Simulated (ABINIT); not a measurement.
Runs of ABINIT 10.8.3 (patched build) on HgSe. Symmetry: Fm-3m, No. 225, cubic system. The conventional cell has a = 5.809 Å, b = 5.809 Å, c = 5.809 Å, α = 90.00°, β = 90.00°, γ = 90.00°. Hg (site symmetry m-3m) is surrounded by 6 Se at 2.90 Å. Se (site symmetry m-3m) has 6 Hg at 2.90 Å as nearest neighbours. Measurements of this composition are mostly on another form, of space group No. 216.

| level | gap on the mesh (eV) | pressure (GPa) |
| --- | --- | --- |
| PBE | none | -0.4 |
| PW91 | none | (b) |
| AM05 | none | -3.7 |
| WC | none | -4.0 |
| RPBE | none | 1.9 |
| PBEsol | none | (a) |
| LDA | none | -6.2 |
| revPBE | none | 1.2 |

Alike in all rows: task single point; potentials or basis JTH PAW PBE v2.0; no spin polarisation; cell as given; k mesh 8 × 8 × 8; cutoff (eV) 626; smearing fermi-dirac 0.05 eV.

Q: Fill in the values left out.

A: (a) -4.2; (b) -0.5.

Caveats: the PAW data sets were made with another functional, which shifts forces and pressure a little (some runs).

A k mesh can miss the band edges, and the runs leave out spin-orbit coupling on Hg, Se.

A gap of «none» marks a metal or a gap under the smearing width.

Time and hardware: 8 timed runs behind this (inputs of 2 atoms) took 58 to 95 s of wall time each (median 74 s), on one thread of Arm Neoverse N1. For example: PBE single point, 58 s; LDA single point, 64 s; WC single point, 79 s; PBEsol single point, 95 s. This isn't a like-for-like benchmark. The hosts were shared with other jobs.
